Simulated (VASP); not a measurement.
Input of a VASP 6.6.1 run:

INCAR

```
SYSTEM = TiAs
  ALGO = Normal
  EDIFF = 1E-7
  EDIFFG = -0.005
  ENCUT = 600
  IBRION = 2
  ISIF = 3
  ISMEAR = 1
  KPAR = 2
  LASPH = .True.
  LCHARG = .False.
  LREAL = .False.
  LWAVE = .False.
  NELM = 80
  NSW = 90
  PREC = Accurate
  SIGMA = 0.1
```

File KPOINTS:

```
k-points
0
Gamma
  12 12 3
  0 0 0
```

File POSCAR:

```
TiAs                                    
1.0
    3.5688529115      0.0000000000      0.0000000000
   -1.7844264558      3.0907172837      0.0000000000
   -0.0000000000      0.0000000000     11.8805893469
  Ti              As            
     4     4
Direct
     0.3333333332999970    0.6666666667000030    0.1170840790461094
     0.6666666667000030    0.3333333332999970    0.6170840790461094
     0.3333333332999970    0.6666666667000030    0.3829159209538905
     0.6666666667000030    0.3333333332999970    0.8829159209538906
     1.0000000000000000    0.0000000000000000    0.0000000000000000
     1.0000000000000000    0.0000000000000000    0.5000000000000000
     0.3333333332999970    0.6666666667000030    0.7500000000000000
     0.6666666667000030    0.3333333332999970    0.2500000000000000
```

Potentials or basis: VASP PAW LDA potentials, release 64 (Ti_sv, As).

Run with:

```console
$ cat potpaw_LDA.64/Ti_sv/POTCAR potpaw_LDA.64/As/POTCAR > POTCAR
$ mpirun -np 2 vasp_std > vasp.out
```

Q: Estimate the band gap on the k mesh.

A: None (metal or under the smearing width).

Final structure:
```
Ti As
1.0
     3.56902    0.00000    0.00000
    -1.78451    3.09087    0.00000
     0.00000    0.00000   11.88037
Ti As
4 4
Direct
  0.33333 0.66667 0.11705
  0.66667 0.33333 0.61705
  0.33333 0.66667 0.38295
  0.66667 0.33333 0.88295
  0.00000 0.00000 0.00000
  0.00000 0.00000 0.50000
  0.33333 0.66667 0.75000
  0.66667 0.33333 0.25000
```

Time and hardware: the LDA cell relaxation behind this (8 atoms in its input) took 98 s on 2 MPI ranks of Intel Xeon 6975P-C (Granite Rapids). The host was shared, so the time is rough.
